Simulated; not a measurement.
The system is NiTe2 (Melonite).

```xyz
3
Lattice="3.8610 0.0000 0.0000 -1.9305 3.3437 0.0000 0.0000 0.0000 5.2970" Properties=species:S:1:pos:R:3 pbc="T T T"
Te    1.9305    1.1146    3.9727
Te    0.0000    2.2291    1.3242
Ni    0.0000    0.0000    0.0000
```

Base run:

```yaml
Program: an electronic-structure code
Functional: PBEsol
Potentials_or_basis: all-electron LAPW, scalar-relativistic
Cutoff: 270 eV
Density_cutoff: 1081 eV
Basis_error_allowed: 0.002 eV/atom
k_mesh: 8 × 8 × 5
Occupations: fermi-dirac, width 0.05 eV
Spin: collinear spin, ferromagnetic start
Starting_moments: "[0.0, 0.0, 1.0] μB"
Hubbard_terms: Ni d U = 6 eV
```

Its results: band gap on the k mesh none (metal or under the smearing width); pressure -2.8 GPa; net moment 0.33 μB per cell; largest force 0.178 eV/Å.

Task: The run is repeated on the same cell with these changes: hubbard terms from Ni d U = 6 eV to none. What comes out?

Result: Band gap on the k mesh none (metal or under the smearing width); pressure -3.1 GPa; net moment 0.00 μB per cell; largest force 0.223 eV/Å.

Caveats: the magnetic state may not be the lowest (some runs); U is the effective U less J, on atomic orbitals that reach past the spheres (some runs); the U is typed as a test and isn't derived for this compound (some runs).

Not every run made on this cell is shown here.

Time and hardware: of two timed runs behind this (inputs of 3 atoms), the shorter needed 16 s of wall time and the longer 34 s, on 4 threads of Arm Neoverse V2. Launch command: `dft run input.yaml --threads 4 --pin off --max-ram 12288MiB --backend cpu --events-out ev --progress --plain --runs-dir out`. The hosts were shared with other jobs. The program was a development build.
